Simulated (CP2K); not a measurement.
A calculation with CP2K 2026.2 of CuPd (Skaergaardite) (native input, structure typed inline):

Contents of cupd_scf.inp:

```
&GLOBAL
  PROJECT cupd_scf
  RUN_TYPE ENERGY_FORCE
  PRINT_LEVEL LOW
&END GLOBAL
&FORCE_EVAL
  METHOD QS
  STRESS_TENSOR ANALYTICAL
  &DFT
    BASIS_SET_FILE_NAME BASIS_MOLOPT
    POTENTIAL_FILE_NAME GTH_POTENTIALS
    &MGRID
      CUTOFF 450
      REL_CUTOFF 60
      NGRIDS 5
    &END MGRID
    &QS
      METHOD GPW
      EPS_DEFAULT 1.0E-10
    &END QS
    &KPOINTS
      SCHEME MONKHORST-PACK 7 7 7
      GAMMA_CENTERED T
      SYMMETRY T
      SYMMETRY_BACKEND SPGLIB
    &END KPOINTS
    &SCF
      SCF_GUESS ATOMIC
      EPS_SCF 1.0E-6
      MAX_SCF 100
      ADDED_MOS 16
      CHOLESKY OFF
      EPS_EIGVAL 1.0E-7
      &DIAGONALIZATION ON
        ALGORITHM STANDARD
      &END DIAGONALIZATION
      &MIXING ON
        METHOD BROYDEN_MIXING
        ALPHA 0.4
        BETA 1.5
        NBUFFER 8
      &END MIXING
      &SMEAR ON
        METHOD FERMI_DIRAC
        ELECTRONIC_TEMPERATURE [K] 300.557
      &END SMEAR
    &END SCF
    &XC
      &XC_FUNCTIONAL BLYP
      &END XC_FUNCTIONAL
    &END XC
    &PRINT
      &KPOINTS ON
      &END KPOINTS
      &MULLIKEN ON
      &END MULLIKEN
      &MO ON
        ENERGIES T
        OCCUPATION_NUMBERS T
        &EACH
          QS_SCF 0
        &END EACH
        ADD_LAST NUMERIC
      &END MO
      &E_DENSITY_CUBE ON
        STRIDE 1
      &END E_DENSITY_CUBE
      &V_HARTREE_CUBE ON
        STRIDE 1
      &END V_HARTREE_CUBE
      &ELF_CUBE ON
        STRIDE 1
      &END ELF_CUBE
    &END PRINT
  &END DFT
  &SUBSYS
    &CELL
      A 2.9880000000 0.0000000000 0.0000000000
      B 0.0000000000 2.9880000000 0.0000000000
      C 0.0000000000 0.0000000000 2.9880000000
      PERIODIC XYZ
    &END CELL
    &COORD
      SCALED
      Pd  0.5000000000 0.5000000000 0.5000000000
      Cu  0.0000000000 0.0000000000 0.0000000000
    &END COORD
    &KIND Pd
      BASIS_SET DZVP-MOLOPT-SR-GTH-q18
      POTENTIAL GTH-BLYP-q18
    &END KIND
    &KIND Cu
      BASIS_SET DZVP-MOLOPT-SR-GTH-q11
      POTENTIAL GTH-BLYP-q11
    &END KIND
    &PRINT
      &ATOMIC_COORDINATES ON
      &END ATOMIC_COORDINATES
      &CELL ON
      &END CELL
      &SYMMETRY ON
      &END SYMMETRY
    &END PRINT
  &END SUBSYS
  &PRINT
    &FORCES ON
    &END FORCES
    &STRESS_TENSOR ON
    &END STRESS_TENSOR
  &END PRINT
&END FORCE_EVAL
```

Potentials or basis: GTH_POTENTIALS Pd GTH-BLYP-q18, Cu GTH-BLYP-q11; DZVP-MOLOPT-SR-GTH basis.

Command:

```sh
$ OMP_NUM_THREADS=1 cp2k.psmp -i cupd_scf.inp -o cupd_scf.out
```

Q: Write the same calculation in another form: ASE script, structure from a POSCAR.

A: As run:

Contents of cupd_scf.py:

```python
from ase.io import read
from ase.calculators.cp2k import CP2K

atoms = read('POSCAR', format='vasp')

inp = """
&FORCE_EVAL
  &DFT
    BASIS_SET_FILE_NAME BASIS_MOLOPT
    POTENTIAL_FILE_NAME GTH_POTENTIALS
    &MGRID
      CUTOFF 450
      REL_CUTOFF 60
      NGRIDS 5
    &END MGRID
    &QS
      METHOD GPW
      EPS_DEFAULT 1.0E-10
    &END QS
    &KPOINTS
      SCHEME MONKHORST-PACK 7 7 7
      GAMMA_CENTERED T
    &END KPOINTS
    &SCF
      SCF_GUESS ATOMIC
      EPS_SCF 1.0E-6
      MAX_SCF 100
      ADDED_MOS 16
      CHOLESKY OFF
      EPS_EIGVAL 1.0E-7
      &DIAGONALIZATION ON
        ALGORITHM STANDARD
      &END DIAGONALIZATION
      &MIXING ON
        METHOD BROYDEN_MIXING
        ALPHA 0.4
        BETA 1.5
        NBUFFER 8
      &END MIXING
      &SMEAR ON
        METHOD FERMI_DIRAC
        ELECTRONIC_TEMPERATURE [K] 300.557
      &END SMEAR
    &END SCF
    &XC
      &XC_FUNCTIONAL BLYP
      &END XC_FUNCTIONAL
    &END XC
    &PRINT
      &KPOINTS ON
      &END KPOINTS
      &MULLIKEN ON
      &END MULLIKEN
      &MO ON
        ENERGIES T
        OCCUPATION_NUMBERS T
        &EACH
          QS_SCF 0
        &END EACH
        ADD_LAST NUMERIC
      &END MO
    &END PRINT
  &END DFT
  &SUBSYS
    &KIND Pd
      BASIS_SET DZVP-MOLOPT-SR-GTH-q18
      POTENTIAL GTH-BLYP-q18
    &END KIND
    &KIND Cu
      BASIS_SET DZVP-MOLOPT-SR-GTH-q11
      POTENTIAL GTH-BLYP-q11
    &END KIND
    &PRINT
      &ATOMIC_COORDINATES ON
      &END ATOMIC_COORDINATES
      &CELL ON
      &END CELL
    &END PRINT
  &END SUBSYS
  &PRINT
    &FORCES ON
    &END FORCES
  &END PRINT
&END FORCE_EVAL
"""
calc = CP2K(command='cp2k.psmp -s', label='cupd_scf', inp=inp, print_level='LOW', stress_tensor=True,
            basis_set=None, basis_set_file=None, pseudo_potential=None, potential_file=None,
            xc=None, cutoff=None, max_scf=None, uks=None, multiplicity=None, poisson_solver=None, force_eval_method='Quickstep')
atoms.calc = calc

print('energy (eV):', atoms.get_potential_energy())
print('forces (eV/A):')
print(atoms.get_forces())
print('stress (eV/A^3, Voigt):', atoms.get_stress())
```

Contents of POSCAR:

```
CuPd
1.0
    2.9880000000      0.0000000000      0.0000000000
    0.0000000000      2.9880000000      0.0000000000
    0.0000000000      0.0000000000      2.9880000000
Pd Cu
1 1
Direct
    0.5000000000      0.5000000000      0.5000000000
    0.0000000000      0.0000000000      0.0000000000
```

Potentials or basis: GTH_POTENTIALS Pd GTH-BLYP-q18, Cu GTH-BLYP-q11; DZVP-MOLOPT-SR-GTH basis.

Launch:

```console
$ OMP_NUM_THREADS=1 python cupd_scf.py
```

Both were run:

|  | native input, structure typed inline | ASE script, structure from a POSCAR |
| --- | --- | --- |
| Pressure | 15.9 GPa | 15.9 GPa |
| Band gap on the k mesh | none (metal or under the smearing width) | none (metal or under the smearing width) |
| Mulliken charges | Pd -0.23; Cu +0.23 e | Pd -0.23; Cu +0.23 e |

Keys that steer only the numerical path or the files written may differ.

Caveat: Mulliken charges move with the basis; so large a pressure means that the cell lies far from this level's equilibrium, or that cutoff or potentials fall short; the basis of atomic orbitals isn't converged, which shifts pressures, moduli and gaps.

Timing: of two timed runs behind this (BLYP single point; inputs of 2 atoms), the shorter took 58 s of wall time and the longer 59 s, on one thread of Intel Xeon Platinum 8375C (Ice Lake). The hosts were shared with other jobs.
